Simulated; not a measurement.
Input and command of a calculation (plane waves; scalar-relativistic PAW potentials unless the input names others):

```yaml
crystal:
  lattice:
    - [-2.5637634424, 2.5621121165, 1.3967991573]
    - [2.5637634424, -2.5621121165, 1.3967991573]
    - [2.5637634424, 2.5621121165, -1.3967991573]
  atoms:
    - { symbol: Ge, position: [0.1353356613, 0.881013114, 0.2514988727] }
    - { symbol: Ge, position: [0.8646643387, 0.118986886, 0.7485011273] }
basis:
  ecutwfc: 420
kpoints:
  mp_grid: { grid: [14, 14, 14] }
hamiltonian:
  xc: pbesol
  hubbard: { sites: [{ species: Ge, l: p, u_eff: -5.0 }] }
scf:
  occupations: { method: gaussian, width: 0.15 }
  max_iter: 60
output:
  forces: true
  eigenvalues: true
  stress: true
```

```bash
dft run input.yaml --threads 2 --pin off --max-ram 5120MiB --backend cpu --events-out ev --progress --plain --runs-dir out
```

Abridged log:
```
Basis set: ecut = 420 eV, 725 PW (Γ), exchange–correlation on 54×54×54 points (8 copies of the dense FFT grid, shifted against one another)
Bands: 18, of which v1, the nominal top of the filled ones, is band 14 counted from 1 (13 counted from 0)
Symmetry: 2 space group operations
k-points: 1376 of 2744
SCF iter   1: F=—  HF=-8514.174132 eV  |F-HF|=—  |Δ(HF+E_count)|=         —  Δρ=2.41e-2  dr2=1.27e-1  ethr=4.52e-4  ⟨swp⟩=1.0  Hψ=136496  notcnv=0
SCF iter   2: F=—  HF=-8513.985510 eV  |F-HF|=—  |Δ(HF+E_count)|=   1.89e-1  Δρ=1.45e-2  dr2=4.17e-2  ethr=4.52e-4  ⟨swp⟩=3.0  Hψ=46090  notcnv=0
SCF iter   3: F=—  HF=-8513.938568 eV  |F-HF|=—  |Δ(HF+E_count)|=   4.69e-2  Δρ=3.92e-3  dr2=4.13e-3  ethr=1.49e-4  ⟨swp⟩=2.0  Hψ=41137  notcnv=0
SCF iter   4: F=—  HF=-8513.936609 eV  |F-HF|=—  |Δ(HF+E_count)|=   1.96e-3  Δρ=1.66e-3  dr2=6.78e-4  ethr=1.47e-5  ⟨swp⟩=2.0  Hψ=43313  notcnv=0
SCF iter   5: F=—  HF=-8513.936524 eV  |F-HF|=—  |Δ(HF+E_count)|=   8.56e-5  Δρ=1.29e-4  dr2=6.39e-6  ethr=2.42e-6  ⟨swp⟩=2.0  Hψ=42342  notcnv=0
SCF iter   6: F=—  HF=-8513.936524 eV  |F-HF|=—  |Δ(HF+E_count)|=   1.10e-7  Δρ=4.88e-5  dr2=1.16e-6  ethr=2.28e-8  ⟨swp⟩=1.0  Hψ=24751  notcnv=0  defer=1
SCF iter   7: F=-8513.936524 eV  HF=-8513.936524 eV  |F-HF|=1.58e-8  |Δ(HF+E_count)|=   2.60e-7  Δρ=8.18e-6  dr2=3.15e-8  ethr=3.57e-10  ⟨swp⟩=3.0  Hψ=84947  notcnv=0
SCF 1 converged in 7 iterations: F = -8513.936524 eV  dr2 = 3.15e-8
SCF converged after 7 iterations
Free energy (F): -8513.936524 eV
Harris-Foulkes:  -8513.936524 eV  (|F-HF|=1.58e-8)
Internal energy: -8513.927059 eV  (E = F + TS)
E sigma→0 (E₀):  -8513.931791 eV
Entropy (-TS):   -0.009464 eV (-4.732 meV/atom)
Fermi energy:    10.822399 eV
--- Forces (eV/Å), atoms counted from 1 ---
  atom   1  Ge     0.04747940    -0.12249625    -0.03636498
  atom   2  Ge    -0.04747940     0.12249625     0.03636498
--- Stress (GPa, compression-positive) ---
       -3.411293       0.006507       0.038593
        0.006507      -2.440523       0.104771
        0.038593       0.104771      -0.879042
  P = ⅓ Tr σ = -2.2436 GPa (-22.436 kbar)
Occupation matrices written to <dir>
```

Question: Find the fault.

Answer: The fault is an enormous or negative U (hamiltonian.hubbard: not typed → {"sites": [{"species": "Ge", "l": "p", "u_eff": -5.0}]}, the first being the value of the sound run). Setting it back cures it. The run converged all the same, with an energy at zero smearing 3.6 eV/atom below the reference's (the Hamiltonian itself differs), pressure -2.24 GPa, largest force 0.136 eV/Å, no gap on the mesh, so convergence alone doesn't show that an input is right. A reference run from the same start on usual settings converged with pressure 0.05 GPa, largest force 0.143 eV/Å, no gap on the mesh.

The run took 43 s on 2 threads of Intel(R) Xeon(R) Platinum 8488C (Sapphire Rapids) (shared host), peak memory 1.4 GiB.